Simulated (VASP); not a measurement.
The system is SrNbO3.

```
CELL_PARAMETERS angstrom
4.06969 0.00000 0.00000
0.00000 4.06969 0.00000
0.00000 0.00000 4.06969
ATOMIC_POSITIONS crystal
Nb 0.00000 0.00000 0.00000
Sr 0.50000 0.50000 0.50000
O 0.50000 0.00000 0.00000
O 0.00000 0.00000 0.50000
O 0.00000 0.50000 0.00000
```

The cell comes from a database or a generator and needn't be the stable form of this composition.

| Item | Value |
| --- | --- |
| Program | VASP 6.6.1 |
| Task | relaxation of cell and atoms |
| Functional | PBEsol |
| Potentials or basis | VASP PAW PBE potentials, release 64 (Nb_sv, Sr_sv, O) |
| Cutoff | 600 eV |
| k mesh | 6 × 6 × 6 |
| Occupations | fermi-dirac, width 0.05 eV |
| Spin | no spin polarisation |

At the start: pressure -6.8 GPa; volume 13.48 Å³/atom.

Task: How do energy, volume and symmetry change on relaxing?

Result: Over 3 steps the energy falls by 11.4 meV/atom and the volume is 12.97 Å³/atom (-3.8 %); space group Pm-3m (No. 221, to 0.05 Å).

Step by step:
```csv
step,energy change (eV),largest force (eV/Å),pressure (GPa),volume (Å³)
1,0.0000,0.0000,-6.78,67.40
2,0.0217,0.0000,9.29,61.99
3,-0.0569,0.0000,-0.07,64.83
```

Final structure:
```
Nb Sr O
1.0
     4.01730    0.00000    0.00000
     0.00000    4.01730    0.00000
     0.00000    0.00000    4.01730
Nb Sr O
1 1 3
Direct
  0.00000 0.00000 0.00000
  0.50000 0.50000 0.50000
  0.50000 0.00000 0.00000
  0.00000 0.00000 0.50000
  0.00000 0.50000 0.00000
```

Caveat: the PAW data sets were made with another functional, which shifts forces and pressure a little; an odd number of electrons without spin polarisation forces a metal; a magnetic or distorted state may lie lower.

Run time: the PBEsol cell relaxation behind this (5 atoms in its input) needed 87 s (wall time) on 2 MPI ranks of AMD EPYC 7R13 (Zen 3). The command was `mpirun -np 2 vasp_std > vasp.out`. The host was shared with other jobs, which can slow a run.
